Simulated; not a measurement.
# LaCoO3 (R-3c): a series of runs

One crystal, LaCoO3, is run at these levels: revPBE, PBEsol; tasks: band structure.

Everything below comes from runs of the program. Logs are shortened: lines on timing, memory, paths and dates and some standing lists are left out, and cuts for length are marked.

### Step 1. Starting point

It takes space group R-3c (No. 167, trigonal). The conventional cell has a = 5.421 Å, b = 5.421 Å, c = 12.985 Å, α = 90.00°, β = 90.00°, γ = 120.00°. La (site symmetry 32) has 9 O at 2.43 to 2.69 Å as nearest neighbours. Around Co (site symmetry -3) lie 6 O at 1.92 Å. O (site symmetry 2) is surrounded by 2 Co at 1.92 Å.

### Step 2. Band structure, revPBE, collinear spin, ferromagnetic start

Contents of input.yaml:

```yaml
crystal:
  lattice:
    - [2.7106652673, 1.5650033217, 4.3284811391]
    - [-2.7106652673, 1.5650033217, 4.3284811391]
    - [0.0, -3.1300066435, 4.3284811391]
  atoms:
    - { symbol: La, position: [0.75, 0.75, 0.75] }
    - { symbol: La, position: [0.25, 0.25, 0.25] }
    - { symbol: Co, position: [0.5, 0.5, 0.5], spin: 2.0 }
    - { symbol: Co, position: [0.0, 0.0, 0.0], spin: 2.0 }
    - { symbol: O, position: [0.69785, 0.25, 0.80215] }
    - { symbol: O, position: [0.25, 0.80215, 0.69785] }
    - { symbol: O, position: [0.80215, 0.69785, 0.25] }
    - { symbol: O, position: [0.30215, 0.75, 0.19785] }
    - { symbol: O, position: [0.75, 0.19785, 0.30215] }
    - { symbol: O, position: [0.19785, 0.30215, 0.75] }
hamiltonian:
  xc: revpbe
  pseudopotentials: { kind: paw }
magnetization:
  spin_polarized: true
kpoints:
  mp_grid: { grid: [6, 6, 6] }
  band_path:
    path:
      - [[0.0, 0.0, 0.0], [0.5, 0.0, 0.0], [0.5, 0.2538168308, -0.2538168308]]
      - [[0.7461831692, 0.5, 0.2538168308], [0.5, 0.5, 0.5], [0.0, 0.0, 0.0], [0.3769084154, 0.0, -0.3769084154]]
      - [[0.6230915846, 0.3769084154, 0.0], [0.5, 0.5, 0.0], [0.6230915846, 0.6230915846, 0.2538168308], [0.5, 0.5, 0.5]]
      - [[0.5, 0.0, 0.0], [0.7461831692, 0.3769084154, 0.3769084154]]
    npoints: 10
scf:
  occupations: { method: fermi_dirac, width: 0.05 }
  n_extra_bands: 25
output:
  forces: true
  stress: true
  eigenvalues: true
  fatbands: true
  write_density: true
  write_potential: true
  elf: true
  volumetric_format: npy
```

Potentials or basis: built-in PAW.

Run with:

```bash
dft run input.yaml --threads 4 --pin off --max-ram 11264MiB --backend cpu --events-out ev --progress --plain --runs-dir out
```

Log:

```text
Warning: RAYON_NUM_THREADS=4 ignored (pool sized by the plan → 4); use --threads N
La: projections on atomic orbitals take those of the free atom [Kr 4d10] 4f0 5s2 5p6 5d1 6s2, of charge +0.00 (hamiltonian.pseudopotentials.projection_atoms); the dataset's partial waves leave at most 1.9e-5 of an orbital's norm unspanned inside its sphere
scf.n_extra_bands = 25 over 46 filled bands (N_el = 92.0): the run solves 71 bands
Engine: dft, x86_64-unknown-linux-gnu
Pseudopotentials: kind: paw
Pseudopotential: La, paw, valence charge 11, recommended cutoff 420 eV (normal), La.paw
Pseudopotential: Co, paw, valence charge 17, recommended cutoff 420 eV (normal), Co.paw
Pseudopotential: O, paw, valence charge 6, recommended cutoff 420 eV (normal), O.paw
Functional definition: revPBE
  parameter kappa = 1.245
  parameter beta = 0.06672455060314922
  exchange = pbe_x(kappa = kappa, mu = beta*pi^2/3)
  correlation = pbe_c(beta = beta)
Crystal: 10 atoms, lattice volume = 110.174 Å³
Basis set: ecut = 420 eV, 2133 PW (Γ), exchange–correlation on 72×72×72 points (8 copies of the dense FFT grid, shifted against one another)
Bands: 71, of which v1, the nominal top of the filled ones, is band 46 counted from 1 (45 counted from 0)
Symmetry: 12 space group operations
Space group: R-3c (ITA 167), of the structure as read, at distance tolerance 4.8e-5 Å
Magnetic group: BNS 167.103 (UNI 1333), of the structure as read, at distance tolerance 4.8e-5 Å
k-points: 32 of 216
Non-local potential: La, projectors of the file, l = 0: 3, l = 1: 2, l = 2: 2, l = 3: 3
Non-local potential: Co, projectors of the file, l = 0: 3, l = 1: 2, l = 2: 3, l = 3: 1
Non-local potential: O, projectors of the file, l = 0: 2, l = 1: 2, l = 2: 1
PAW form: soft (Blöchl's): semilocal exchange-correlation on the pseudo side does not see the compensation charge
PAW frozen core: La, regenerated for the run's functional, and the local potential with it (the file was generated under x = pbe(κ = 0.804, μ = 0.2195149727645171), c = pbe(β = 0.06672455060314922))
PAW frozen core: Co, regenerated for the run's functional, and the local potential with it (the file was generated under x = pbe(κ = 0.804, μ = 0.2195149727645171), c = pbe(β = 0.06672455060314922))
PAW frozen core: O, regenerated for the run's functional, and the local potential with it (the file was generated under x = pbe(κ = 0.804, μ = 0.2195149727645171), c = pbe(β = 0.06672455060314922))
PAW one-centre angular grid: La, 590 points (default); XC on 64 Gauss nodes
PAW one-centre angular grid: Co, 590 points (default); XC on 64 Gauss nodes
PAW one-centre angular grid: O, 110 points (default); XC on 64 Gauss nodes
Initial density: superposition of atomic densities (chi_scale 0.1, normalization cell, long waves kept (reshape's long-wave potential 0.00 eV rms))
Starting moments: Σ|m| = 4 μB on 2 of 10 sites
Initial wavefunctions: pseudopotential atomic-orbital guess
Functional: x = revpbe(κ = 1.245, μ = 0.2195149727645171), c = pbe(β = 0.06672455060314922)
SCF iter   1: F=—  HF=-26190.390053 eV  |F-HF|=—  |Δ(HF+E_count)|=         —  Δρ=4.59e-2 (↑3.56e-2 ↓4.59e-2)  dr2=4.31e0  dr2_m=2.72e-1  M=3.224 μB ∫|m|=3.386 μB  β_m=0.30  ethr=3.10e-3  ⟨swp⟩=4.6  Hψ=15671  notcnv=0  defer=49
Mixer restart at iter 1: flushing history
preconditioner: auto → Kerker (q_TF=auto, 2.648 Å⁻¹)  [metal: Δε(μ)=0.014 eV  Ē_g=10.751 eV  σ=0.050 eV  W_gap=0.07  n_scr=26 (ndim 8)  ℏωp=30.0 eV  f_vac=0.000  D(μ)=10.04/eV (n_scr^D=130)]
[... 103 lines left out ...]
SCF 6 converged in 8 iterations: F = -26192.191182 eV  dr2 = 8.20e-10
an SCF along what the orbitals of the run's state read of its open shells (or to have them read: on a GPU, or by another smearing), with 10 of the crystal's symmetry operations given up (112 k-points in place of 32), reached no lower state that the run goes on to. This is no proof of a minimum
iter 1 solved again at ethr=1.00e-12 eV; its pass at ethr=1.09e-6 eV (dr2=3.98e-10 eV) is discarded
SCF iter   1: F=—  HF=-26192.190457 eV  |F-HF|=—  |Δ(HF+E_count)|=         —  Δρ=6.41e-7 (↑5.01e-7 ↓6.41e-7)  dr2=3.98e-10  dr2_m=1.70e-10  M=0.024 μB ∫|m|=0.577 μB  ethr=1.00e-12  ⟨swp⟩=1.0  Hψ=37438  notcnv=0
spin=Collinear: Kerker preconditioning applied to the charge; magnetization (m = ρ↑ − ρ↓) channel mixes plain (no charge-response kernel on spin).
SCF iter   2: F=—  HF=-26192.130103 eV  |F-HF|=—  |Δ(HF+E_count)|=   6.04e-2  Δρ=9.92e-3 (↑4.66e-3 ↓9.92e-3)  dr2=7.87e-2  dr2_m=2.49e-2  M=2.503 μB ∫|m|=2.682 μB  ethr=1.09e-6  ⟨swp⟩=2.1  Hψ=44132  notcnv=0
SCF iter   3: F=—  HF=-26192.156650 eV  |F-HF|=—  |Δ(HF+E_count)|=   2.65e-2  Δρ=1.96e-3 (↑1.82e-3 ↓1.96e-3)  dr2=6.34e-3  dr2_m=1.45e-3  M=2.497 μB ∫|m|=2.677 μB  ethr=1.23e-6  ⟨swp⟩=1.8  Hψ=31669  notcnv=0
an SCF towards Hund's moment on open shells that bore less, with 8 of the crystal's symmetry operations given up (68 k-points in place of 32), reached no lower state that the run goes on to. This is no proof of a minimum
at 7 of the mixer's solves, all of them in the SCFs whose states led to this one, it left a direction of its history that read negative out of its fit and stepped the other way along it
NSCF: frozen V_eff on 94 k-points
SCF converged after 2 iterations
Magnetization: 0.0242 μB (46.0121 up, 45.9879 down)
Absolute magnetization: 0.9168 μB (∫|ρ↑−ρ↓|, with the PAW one-centre terms)
Spin contamination: 0.4148 ħ² per cell (⟨S²⟩ above its minimum at these occupations)
Per-site moments (μB) at R_I (Å): [(0.0005088048014337247, 1.001526437959159), (0.0005088048014337684, 1.001526437959159), (0.008330818111548123, 0.7934758535941439), (0.008330818111548332, 0.7934758535941437), (-0.0039947645804359316, 0.7934758535941439), (0.01008502942284863, 0.7934758535941437), (-0.0039947645804360235, 0.793475853594144), (-0.003994764580436002, 0.7934758535941439), (0.010085029422848722, 0.7934758535941437), (-0.00399476458043596, 0.793475853594144)]
Free energy (F): -26192.190457 eV
Harris-Foulkes:  -26192.190457 eV  (|F-HF|=1.46e-10)
Internal energy: -26192.173550 eV  (E = F + TS)
E sigma→0 (E₀):  -26192.182003 eV
Entropy (-TS):   -0.016908 eV (-1.691 meV/atom)
Fermi energy:    14.067538 eV
--- Per-component energies (eV) ---
  E_band       = -472.086623
  E_kinetic    = 2342.423860
  E_local      = -9833.572938  (includes V_loc(G=0)·N_el)
  E_nonlocal   = 1384.461428
  E_hartree    = 4105.411612
  E_xc         = -1043.982833
  E_vxc        = -1274.713331  (∫ρ·V_xc dr)
  E_paw        = -14832.101625  (= ΣΔE_a)
  E_vpaw       = -1301.522551  (= ΣTr[D̂ρ^β])
  E_aug_tail   = 0.014400  (compensation charges beyond the density's cutoff)
  E_ewald      = -8314.589060
  E_core_change = -0.238392  (= ΣΔE_core)
  E_smearing   = -0.016908  (= −TS)
  E_closure    = 0.000000  (closes the sum)
  Σ components = -26192.190457   (vs F -26192.190457, Δ=0.00e0)
--- Forces (eV/Å), atoms counted from 1 ---
  atom   1  La    -0.00277347     0.00480379     0.00000000
  atom   2  La     0.00277347    -0.00480379    -0.00000000
  atom   3  Co     0.00000000     0.00000000     0.00000000
  atom   4  Co     0.00000000     0.00000000    -0.00000000
  atom   5  O     -0.09737169    -0.16146751     0.00659352
  atom   6  O     -0.10249116     0.17751990     0.00000000
  atom   7  O      0.18852081     0.00359261    -0.00659352
  atom   8  O      0.09737169     0.16146751    -0.00659352
  atom   9  O      0.10249116    -0.17751990    -0.00000000
  atom  10  O     -0.18852081    -0.00359261     0.00659352
  max |Σ_I F_I| component: 2.78e-17 eV/Å
--- Stress (GPa, compression-positive) ---
        7.928283      -0.037627       0.027033
       -0.037627       7.971731       0.015607
        0.027024       0.015602       7.694799
  P = ⅓ Tr σ = 7.8649 GPa (78.649 kbar)
--- Band table (eV; the first three rows and the last of 136) ---
  k-point 0 ↑: bands = ["-81.4399", "-81.4398", "-44.7216", "-44.7215", "-44.6544", "-44.6544", "-44.6224", "-44.6213", "-17.2946", "-17.0471", "-5.1064", "-4.2306", "-4.2215", "-4.1081", "-4.1036", "-3.9497", "-1.4892", "-1.1186", "-1.1101", "-0.8710", "-0.7259", "-0.7242", "6.6165", "8.4303", "8.4855", "9.1618", "9.1627", "9.3785", "9.5090", "9.5668", "9.6545", "11.0113", "11.2702", "11.2910", "11.7521", "11.8037", "11.8560", "12.3105", "12.3730", "12.3772", "12.4394", "12.5834", "12.5963", "13.4061", "13.6679", "14.1157", "14.1434", "14.4705", "17.1355", "17.1405", "17.1592", "17.2392", "17.6406", "17.6416", "17.6831", "17.7701", "17.9291", "17.9314", "17.9795", "17.9798", "18.0246", "18.0558", "18.1493", "18.1517", "18.3553", "18.3582", "18.8583", "19.1540", "19.1542", "20.1007", "20.1439"]
  k-point 1 ↑: bands = ["-81.4399", "-81.4399", "-44.7216", "-44.7215", "-44.6544", "-44.6544", "-44.6223", "-44.6214", "-17.2758", "-17.0616", "-5.1894", "-4.4899", "-4.2558", "-4.1427", "-4.0534", "-3.9238", "-1.3755", "-1.1348", "-0.8730", "-0.7376", "-0.6649", "-0.5659", "6.8149", "8.4842", "8.5379", "8.8184", "9.0946", "9.2823", "9.3051", "9.5443", "9.6164", "10.5889", "10.7288", "11.3125", "11.5907", "11.7712", "11.8121", "11.9818", "12.2393", "12.3157", "12.6271", "12.7356", "12.7916", "13.6976", "13.8929", "14.0227", "14.1662", "14.4811", "16.8816", "16.9720", "17.2877", "17.3047", "17.6288", "17.6368", "17.6727", "17.7837", "17.8815", "17.9178", "17.9207", "17.9934", "18.0070", "18.0219", "18.1089", "18.1626", "18.3926", "18.5466", "19.2377", "19.4907", "19.4960", "20.2312", "20.3791"]
  k-point 2 ↑: bands = ["-81.4399", "-81.4399", "-44.7216", "-44.7215", "-44.6544", "-44.6544", "-44.6221", "-44.6216", "-17.2261", "-17.1026", "-5.2835", "-4.9101", "-4.2981", "-4.2388", "-3.9964", "-3.9378", "-1.1576", "-1.0657", "-0.5842", "-0.5702", "-0.3818", "-0.2414", "7.2584", "8.1309", "8.6294", "8.6775", "8.8967", "9.0392", "9.0977", "9.5129", "9.5863", "10.0427", "10.0796", "10.5431", "11.3715", "11.5489", "11.5601", "11.8039", "12.1722", "12.1724", "12.9559", "13.0739", "13.1461", "13.7255", "13.7784", "13.8410", "14.7712", "14.8717", "16.3051", "16.3784", "17.4750", "17.5219", "17.6115", "17.6283", "17.6797", "17.7997", "17.8162", "17.8438", "17.8663", "17.9238", "17.9578", "17.9579", "18.1270", "18.1599", "18.7921", "19.0907", "19.8128", "19.8457", "20.1209", "20.4544", "20.8560"]
  k-point 67 ↓: bands = ["-81.4296", "-81.4296", "-44.7106", "-44.7106", "-44.6510", "-44.6510", "-44.6061", "-44.6061", "-17.1604", "-17.1604", "-5.0514", "-5.0514", "-4.2937", "-4.2937", "-4.2888", "-4.2888", "-0.6251", "-0.6251", "-0.6222", "-0.6222", "-0.2121", "-0.2121", "7.8113", "7.8113", "8.7941", "8.7941", "8.8331", "8.8331", "9.4990", "9.4990", "9.7098", "9.7098", "9.7743", "9.7743", "11.4467", "11.4467", "11.4676", "11.4676", "11.5354", "11.5354", "13.4015", "13.4015", "13.5434", "13.5434", "13.5939", "13.5939", "15.4633", "15.4633", "15.5521", "15.5521", "17.6568", "17.6568", "17.6617", "17.6617", "17.7408", "17.7408", "17.8240", "17.8240", "17.8894", "17.8894", "17.8903", "17.8903", "18.1047", "18.1047", "19.6524", "19.6524", "19.6635", "19.6635", "20.5135", "20.5135", "21.2702"]
```

It took 7.8 min on 4 threads of Intel Xeon at 2.70GHz, shared host; peak memory 5 GiB.

What came out:

```
Free energy            : -26192.1905 eV
Pressure               : 7.9 GPa
Largest force          : 0.205 eV/Å
Band gap on the k mesh : none (metal or under the smearing width)
Net moment             : 0.02 μB per cell
Absolute moment        : 0.92 μB per cell
```

Forces in eV/Å, atoms in the order of the input:
```
La  -0.003  0.005  0.000
La   0.003 -0.005  0.000
Co   0.000  0.000  0.000
Co   0.000  0.000  0.000
O   -0.097 -0.161  0.007
O   -0.102  0.178  0.000
O    0.189  0.004 -0.007
O    0.097  0.161 -0.007
O    0.102 -0.178  0.000
O   -0.189 -0.004  0.007
```

Stress tensor (GPa, compression positive):
```
 7.93 -0.04  0.03
-0.04  7.97  0.02
 0.03  0.02  7.69
```

Levels at the corners of the path, in eV from the Fermi level:
Spin up:
```tsv
point	band 44	band 45	band 46	band 47	band 48	band 49
Γ	-0.66	-0.40	0.05	0.08	0.40	3.07
L	-0.70	-0.45	-0.45	1.48	1.48	1.59
B1	-0.55	-0.37	-0.37	0.42	0.42	2.22
B	-0.53	-0.36	-0.31	0.29	0.41	2.18
Z	-0.62	-0.47	-0.47	1.42	1.42	1.48
Γ	-0.66	-0.40	0.05	0.08	0.40	3.07
X	-0.50	-0.42	-0.26	0.36	0.50	1.75
Q	-0.50	-0.42	-0.26	0.36	0.50	1.75
F	-0.43	-0.32	-0.24	-0.02	0.56	1.47
P1	-0.47	-0.44	-0.33	0.32	0.50	1.79
Z	-0.62	-0.47	-0.47	1.42	1.42	1.48
L	-0.70	-0.45	-0.45	1.48	1.48	1.59
P	-0.50	-0.39	-0.33	0.35	0.41	1.83
```
Spin down:
| point | band 43 | band 44 | band 45 | band 46 | band 47 | band 48 | band 49 | band 50 |
| --- | --- | --- | --- | --- | --- | --- | --- | --- |
| Γ | -1.47 | -0.66 | -0.48 | 0.00 | 0.27 | 0.37 | 3.05 | 3.07 |
| L | -0.60 | -0.60 | -0.44 | -0.44 | 1.48 | 1.48 | 1.55 | 1.55 |
| B1 | -0.54 | -0.54 | -0.36 | -0.36 | 0.37 | 0.37 | 2.19 | 2.19 |
| B | -0.60 | -0.53 | -0.40 | -0.26 | 0.38 | 0.43 | 2.17 | 2.25 |
| Z | -0.52 | -0.52 | -0.47 | -0.47 | 1.40 | 1.40 | 1.48 | 1.48 |
| Γ | -1.47 | -0.66 | -0.48 | 0.00 | 0.27 | 0.37 | 3.05 | 3.07 |
| X | -0.55 | -0.53 | -0.37 | -0.27 | 0.37 | 0.48 | 1.78 | 2.57 |
| Q | -0.55 | -0.53 | -0.37 | -0.27 | 0.37 | 0.48 | 1.78 | 2.57 |
| F | -0.56 | -0.45 | -0.31 | -0.24 | 0.09 | 0.53 | 1.48 | 3.03 |
| P1 | -0.52 | -0.49 | -0.40 | -0.33 | 0.34 | 0.48 | 1.82 | 2.53 |
| Z | -0.52 | -0.52 | -0.47 | -0.47 | 1.40 | 1.40 | 1.48 | 1.48 |
| L | -0.60 | -0.60 | -0.44 | -0.44 | 1.48 | 1.48 | 1.55 | 1.55 |
| P | -0.50 | -0.49 | -0.45 | -0.25 | 0.35 | 0.50 | 1.77 | 2.61 |

Caveat: the pressure holds a Pulay correction of +0.6 GPa for the finite cutoff; spin-orbit coupling is left out, which moves the levels of the heavy elements; semilocal functionals often make such compounds metallic where correlation or magnetic order opens a gap, which also shifts bond lengths; the PAW data sets come from PBE, with cores solved anew for the run's functional, which leaves a small shift of forces and pressure; the starting moments weren't kept.

### Step 3. Band structure, PBEsol, collinear spin, ferromagnetic start

input.yaml, as its differences from that of step 2:

```diff
@@ -17,3 +17,3 @@
 hamiltonian:
-  xc: revpbe
+  xc: pbesol
   pseudopotentials: { kind: paw }
@@ -38,5 +38 @@
   fatbands: true
-  write_density: true
-  write_potential: true
-  elf: true
-  volumetric_format: npy
```

Potentials or basis: built-in PAW.

Run with:

```bash
dft run input.yaml --threads 4 --pin off --max-ram 11264MiB --backend cpu --events-out ev --progress --plain --runs-dir out
```

Wall time 51 s (4 threads of Intel Xeon at 2.70GHz, shared host); peak memory 1.7 GiB.

It converged, with:

```
Free energy            : -25881.4420 eV
Pressure               : -1.8 GPa
Largest force          : 0.025 eV/Å
Band gap on the k mesh : none (metal or under the smearing width)
Net moment             : 2.76 μB per cell
Absolute moment        : 2.89 μB per cell
Site moments           : La +0.00; Co +1.15; O +0.04 μB
```

Forces in eV/Å, atoms in the order of the input:
```
La   0.000  0.000  0.000
La   0.000  0.000  0.000
Co   0.000  0.000  0.000
Co   0.000  0.000  0.000
O   -0.013 -0.022  0.000
O   -0.013  0.022  0.000
O    0.025  0.000  0.000
O    0.013  0.022  0.000
O    0.013 -0.022  0.000
O   -0.025  0.000  0.000
```

Stress tensor (GPa, compression positive):
```
-1.79  0.00  0.00
 0.00 -1.79  0.00
 0.00  0.00 -1.71
```

Levels at the corners of the path, in eV from the Fermi level:
Spin up:
```tsv
point	band 44	band 45	band 46	band 47	band 48	band 49	band 50	band 51	band 52	band 53
Γ	-1.28	-1.28	-0.59	-0.40	-0.40	2.50	2.50	2.81	2.81	3.45
L	-1.29	-1.01	-1.01	0.79	0.79	0.90	0.90	3.33	3.33	3.40
B1	-1.09	-0.94	-0.94	-0.47	-0.47	1.56	1.56	3.36	3.36	3.47
B	-1.09	-0.94	-0.94	-0.47	-0.47	1.56	1.56	3.36	3.36	3.47
Z	-1.09	-1.09	-1.09	0.75	0.75	0.75	0.75	3.44	3.44	3.44
Γ	-1.28	-1.28	-0.59	-0.40	-0.40	2.50	2.50	2.81	2.81	3.45
X	-1.06	-1.02	-0.79	-0.46	-0.38	1.06	1.98	3.34	3.36	3.40
Q	-1.06	-1.02	-0.79	-0.46	-0.38	1.06	1.98	3.34	3.36	3.40
F	-0.97	-0.96	-0.78	-0.78	-0.31	0.74	2.47	3.33	3.33	3.37
P1	-1.04	-0.99	-0.92	-0.52	-0.36	1.11	1.94	3.36	3.36	3.42
Z	-1.09	-1.09	-1.09	0.75	0.75	0.75	0.75	3.44	3.44	3.44
L	-1.29	-1.01	-1.01	0.79	0.79	0.90	0.90	3.33	3.33	3.40
P	-1.04	-0.99	-0.92	-0.52	-0.36	1.11	1.94	3.36	3.36	3.42
```
Spin down:
```
point  band 41  band 42  band 43  band 44  band 45  band 46  band 47  band 48  band 49  band 50
    Γ    -1.30    -1.30    -1.21    -0.18    -0.18     0.43     0.69     0.69     2.84     2.84
    L    -0.38    -0.38    -0.30    -0.30    -0.11    -0.11     1.77     1.77     1.86     1.86
   B1    -0.51    -0.51    -0.24    -0.24     0.04     0.04     0.79     0.79     2.46     2.46
    B    -0.51    -0.51    -0.24    -0.24     0.04     0.04     0.79     0.79     2.46     2.46
    Z    -0.24    -0.24    -0.21    -0.21    -0.21    -0.21     1.74     1.74     1.74     1.74
    Γ    -1.30    -1.30    -1.21    -0.18    -0.18     0.43     0.69     0.69     2.84     2.84
    X    -0.83    -0.29    -0.24    -0.17    -0.03     0.12     0.76     0.88     2.05     2.83
    Q    -0.83    -0.29    -0.24    -0.17    -0.03     0.12     0.76     0.88     2.05     2.83
    F    -1.31    -0.45    -0.26    -0.07     0.08     0.13     0.48     0.93     1.79     3.27
   P1    -0.78    -0.28    -0.19    -0.14    -0.05     0.06     0.72     0.88     2.09     2.80
    Z    -0.24    -0.24    -0.21    -0.21    -0.21    -0.21     1.74     1.74     1.74     1.74
    L    -0.38    -0.38    -0.30    -0.30    -0.11    -0.11     1.77     1.77     1.86     1.86
    P    -0.78    -0.28    -0.19    -0.14    -0.05     0.06     0.72     0.88     2.09     2.80
```

Caveat: the pressure holds a Pulay correction of +0.8 GPa for the finite cutoff; spin-orbit coupling is left out, which moves the levels of the heavy elements; semilocal functionals often make such compounds metallic where correlation or magnetic order opens a gap, which also shifts bond lengths; the PAW data sets come from PBE, with cores solved anew for the run's functional, which leaves a small shift of forces and pressure. With open d or f shells a metallic result of PBEsol can be an artefact of self-interaction; +U or a hybrid may open a gap.
